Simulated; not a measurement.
Ga: the effect of functional

Ga:

```xyz
2
Lattice="2.7968 0.0000 0.0000 0.0000 3.3033 0.0000 -1.3523 0.0000 4.0167" Properties=species:S:1:pos:R:3 pbc="T T T"
Ga   -0.6651    2.4775    3.0935
Ga    2.1096    0.8258    0.9232
```

This isn't the form of Ga at room conditions, which is orthorhombic.

The cell isn't the ideal one: volume scaled by 1.02.

Alike in all runs:

```yaml
Program: an electronic-structure code
Task: single point
Potentials_or_basis: all-electron LAPW, scalar-relativistic
Cutoff: 247 eV (chosen from the basis error)
Basis_error_allowed: 0.001 eV/atom
k_mesh: 10 × 8 × 7
Occupations: fermi-dirac, width 0.05 eV
Spin: no spin polarisation
```

```csv
functional,pressure (GPa),largest force (eV/Å)
LDA,?,?
PBEsol,-1.7,0.06
r2SCAN,-1.2,0.05
```

**Question.** What does the run with functional LDA give?

**Answer.** Pressure -3.7 GPa; largest force 0.06 eV/Å.

Wall times with 2 atoms in the input: PBEsol single point, 24 s; LDA single point, 24 s; r2SCAN single point, 30 s. They ran on one thread of AMD EPYC 7R43 (Zen 3). This isn't a like-for-like benchmark. The hosts were shared with other jobs. The program was a development build.
